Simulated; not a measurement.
The system is YTe.

```
Te Y
1.0
     0.00000    3.04000    3.04000
     3.04000    0.00000    3.04000
     3.04000    3.04000    0.00000
Te Y
1 1
Cartesian
  0.0000 0.0000 0.0000
  3.0400 3.0400 3.0400
```

| Quantity | Value |
| --- | --- |
| Program | unnamed code |
| Task | relaxation of cell and atoms |
| Functional | r2SCAN |
| Dispersion | rVV10 |
| Potentials or basis | built-in PAW |
| Cutoff | 500 eV (not typed: the program's choice for these potentials) |
| k mesh | 8 × 8 × 8 |
| Occupations | fermi-dirac, width 0.05 eV |
| Spin | no spin polarisation |

At the start: volume 28.09 Å³/atom.

**Question.** How do energy, volume and symmetry change on relaxing?

**Answer.** It ends after 3 steps and the volume is 28.93 Å³/atom (+3.0 %); space group Fm-3m (No. 225, to 0.05 Å).

The path:
| step | energy change (eV) | largest force (eV/Å) | volume (Å³) |
| --- | --- | --- | --- |
| 1 | 0.0000 | 0.0000 | 56.19 |
| 2 | -0.0107 | 0.0000 | 57.86 |
| 3 | -0.0110 | 0.0000 | 57.86 |

Final structure:
```yaml
crystal:
  lattice:
    - [0.00000, 3.06982, 3.06982]
    - [3.06982, 0.00000, 3.06982]
    - [3.06982, 3.06982, 0.00000]
  atoms:
    - { symbol: Te, position: [0.00000, 0.00000, 0.00000] }
    - { symbol: Y, position: [0.50000, 0.50000, 0.50000] }
```

Caveat: the plane-wave basis is chosen anew once the cell has moved, so the energies of steps on either side of that aren't comparable; pairwise dispersion overbinds metals, which lowers pressure and volume; the PAW data sets come from PBE, with cores solved anew for the run's functional, which leaves a small shift of forces and pressure.

Timing: the run behind this (2 atoms in its input) needed 23 s of wall time on 2 threads of Arm Neoverse V1, with a peak memory of 0.58 GiB. Launch command: `dft run input.yaml --threads 2 --pin off --max-ram 5632MiB --backend cpu --events-out ev --progress --plain --runs-dir out`. The host was shared with other jobs. The program was a development build.
